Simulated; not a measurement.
**47Ti NMR of the central transition in TiH₈N₂F₆**

Cell: a Materials Project structure (computed, not necessarily an observed phase) whose atoms were relaxed with PBE, the cell held.

```cif
data_TiH8N2F6
_symmetry_space_group_name_H-M 'P-3m1'
_symmetry_Int_Tables_number 164
_cell_length_a 5.8237
_cell_length_b 5.8237
_cell_length_c 4.8865
_cell_angle_alpha 90.000
_cell_angle_beta 90.000
_cell_angle_gamma 120.000
loop_
_atom_site_label
_atom_site_type_symbol
_atom_site_symmetry_multiplicity
_atom_site_Wyckoff_symbol
_atom_site_fract_x
_atom_site_fract_y
_atom_site_fract_z
Ti Ti 1 a 0.0000 0.0000 0.0000
H2 H 6 i 0.1407 0.5704 0.2486
H5 H 2 d 0.6667 0.3333 0.4715
N N 2 d 0.3333 0.6667 0.3178
F F 6 i 0.8441 0.1559 0.2147
```

One atom of each set is listed.

The numbers come from a DFT calculation (PBE, plane waves and PAW, scalar-relativistic, 420 eV cutoff, Γ-centred 5×5×5 k-points, Fermi–Dirac smearing 0.02 eV).

47Ti has I = 5/2 and Q = 302.0 mb (Pyykkö 2018); at 14.1 T its Larmor frequency is ν₀ = 33.9 MHz. Only the quadrupole interaction is simulated: positions count from each site's isotropic chemical shift, and shift anisotropy, dipolar and J coupling are left out.

**Question.** Simulate the second-order pattern (static powder, Gaussian broadening 3 kHz) of site Ti (6 F at 1.89 Å).

**Answer.** The calculation gives C_Q = 11.0 MHz and η = 0.00, so ν_Q = 1.65 MHz and the centre of gravity lies at -632 ppm (-21.4 kHz).

```
offset (kHz)  height
       -78.7       0
       -75.5       1
       -72.2      66
       -69.0     100
       -65.8      61
       -62.5      48
       -59.3      41
       -56.1      37
       -52.8      34
       -49.6      32
       -46.4      30
       -43.1      29
       -39.9      28
       -36.6      27
       -33.4      26
       -30.2      26
       -26.9      25
       -23.7      24
       -20.5      24
       -17.2      24
       -14.0      24
       -10.8      24
        -7.5      23
        -4.3      24
        -1.1      23
         2.2      19
         5.4      19
         8.6      20
        11.9      21
        15.1      21
        18.4      23
        21.6      24
        24.8      26
        28.1      29
        31.3      34
        34.5      43
        37.8      71
        41.0      47
        44.2       1
        47.5       0
```

An axis of threefold or higher order runs through Ti, so V_zz lies along it and η is zero.

The relaxation (4 steps) took 22 s of wall time (22 s of CPU time) and 0.54 GiB at its peak, on 1 thread of AMD EPYC 7R13 Processor (Zen 3) (x86_64; 2 cores open to the job, memory cap 2.5 GiB, no GPU), a shared host with a load of 0.6 a core.
